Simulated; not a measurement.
Crystal: EuFe2P2.

```
Eu Fe P
1.0
    -1.88799    1.88799    5.40115
     1.88799   -1.88799    5.40115
     1.88799    1.88799   -5.40115
Eu Fe P
1 2 2
Direct
  0.00000 0.00000 0.00000
  0.25000 0.75000 0.50000
  0.75000 0.25000 0.50000
  0.34931 0.34931 0.00000
  0.65069 0.65069 0.00000
```

The cell is a database's computed one.

```yaml
Program: an electronic-structure code
Task: relaxation of cell and atoms
Functional: PBEsol
Potentials_or_basis: built-in PAW
Cutoff: "420 eV (not typed: the program's choice for these potentials)"
k_mesh: 10 × 10 × 10
Occupations: fermi-dirac, width 0.05 eV
Spin: collinear spin, ferromagnetic start
Starting_moments: "[7.0, 3.0, 3.0, 0.0, 0.0] μB"
```

At the start: volume 15.40 Å³/atom.

Problem. Where does the relaxation end?

Solution. It ends after 7 steps and the volume is 14.27 Å³/atom (-7.3 %); space group I4/mmm (No. 139, to 0.05 Å); moment 6.77 μB per cell.

The path:
| step | energy change (eV) | largest force (eV/Å) | volume (Å³) |
| --- | --- | --- | --- |
| 1 | 0.0000 | 0.3627 | 77.01 |
| 2 | -0.0908 | 0.0080 | 71.79 |
| 3 | -0.1032 | 0.0692 | 71.77 |
| 4 | -0.1092 | 0.0697 | 71.29 |
| 5 | -0.1094 | 0.0171 | 71.48 |
| 6 | -0.1096 | 0.0010 | 71.37 |
| 7 | -0.1076 | 0.0015 | 71.37 |

Final structure:
```
Eu Fe P
1.0
    -1.89150    1.89150    4.98683
     1.89150   -1.89150    4.98683
     1.89150    1.89150   -4.98683
Eu Fe P
1 2 2
Direct
  0.00000 0.00000 0.00000
  0.25000 0.75000 0.50000
  0.75000 0.25000 0.50000
  0.35890 0.35890 0.00000
  0.64110 0.64110 0.00000
```

Caveat: the plane-wave basis is chosen anew once the cell has moved, so the energies of steps on either side of that aren't comparable; without U or exact exchange the f levels are misplaced, which can close gaps and shift moments and volumes; only a ferromagnetic start was run, and an antiferromagnetic order may lie lower in energy; the PAW data sets come from PBE, with cores solved anew for the run's functional, which leaves a small shift of forces and pressure.

Time and hardware: the PBEsol cell relaxation behind this (5 atoms in its input) took 3.7 min (wall time) on 2 threads of Arm Neoverse V1, with a peak memory of 0.77 GiB. The command was `dft run input.yaml --threads 2 --pin off --max-ram 5632MiB --backend cpu --events-out ev --progress --plain --runs-dir out`. The host was shared with other jobs. The program was a development build.
